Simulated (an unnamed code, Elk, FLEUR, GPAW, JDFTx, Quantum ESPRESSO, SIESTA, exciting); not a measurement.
# One calculation of LiCl, 9 ways

```
Cl Li
1.0
     0.00000    2.56477    2.56477
     2.56477    0.00000    2.56477
     2.56477    2.56477    0.00000
Cl Li
1 1
Direct
  0.50000 0.50000 0.50000
  0.00000 0.00000 0.00000
```

Alike in all runs: task band structure; functional PBEsol; k mesh 9 × 9 × 9; occupations fermi-dirac, width 0.05 eV; no spin polarisation; no spin-orbit coupling. Pressure is positive in compression and, in plane waves, holds the error of the finite cutoff, which the unnamed code's Pulay term estimates and takes out. Gaps are the smaller of the mesh's and the band path's.

| program and potentials | plane-wave cutoff (eV) | notes | band gap (eV) | pressure (GPa) |
| --- | --- | --- | --- | --- |
| JDFTx, PseudoDojo-SR-PBEsol-0.4.1-standard with smoothed tails | 1007 | 5 valence electrons an atom on average | 6.13 | - |
| unnamed code, PAW datasets made for the crystal | 200 | 4 valence electrons an atom on average | 6.12 | -1.26 |
| SIESTA, files PseudoDojo sr-pbesol-0.4.1-standard, DZP (energy shift 0.003 Ry; two zetas on semicore shells) | - | atomic basis; 5 valence electrons an atom on average | 6.37 | -0.92 |
| unnamed code, all-electron LAPW, scalar-relativistic | - | - | 6.12 | -1.26 |
| Elk, all-electron APW+lo | - | - | 6.14 | - |
| GPAW, PAW data sets generated for this functional | 800 | 4 valence electrons an atom on average | 6.12 | -1.17 |
| FLEUR, all-electron, FLAPW | - | - | 6.12 | - |
| exciting, all-electron LAPW+lo, shipped species files, valence relativity zora | - | - | 6.13 | - |
| Quantum ESPRESSO, PseudoDojo 0.4.1 SR PBEsol standard | 1007 | 5 valence electrons an atom on average | 6.12 | -1.27 |

The band gap spans 6.12 (GPAW, PAW data sets generated for this functional) to 6.37 eV (SIESTA, files PseudoDojo sr-pbesol-0.4.1-standard, DZP (energy shift 0.003 Ry; two zetas on semicore shells)), with all-electron results at 6.12 to 6.14. The pressure spans -1.27 (Quantum ESPRESSO, PseudoDojo 0.4.1 SR PBEsol standard) to -0.92 GPa (SIESTA, files PseudoDojo sr-pbesol-0.4.1-standard, DZP (energy shift 0.003 Ry; two zetas on semicore shells)), with all-electron results at -1.26. The paths' points differ, which is worth about 0.01 eV. Rows in atomic bases carry the error of their basis and grid, which can be large.

The functional is the same throughout but for its coding, so the spread measures potentials, basis and numerics; runs on potential files found faulty are left out.

Cost (inputs of 2 atoms): PBEsol band structure in the unnamed code (2 runs), 4.6 to 4.9 s each on one thread. The times give a sense of scale. The hosts were shared, and the unnamed code was a development build. Quantum ESPRESSO was version 7.5.
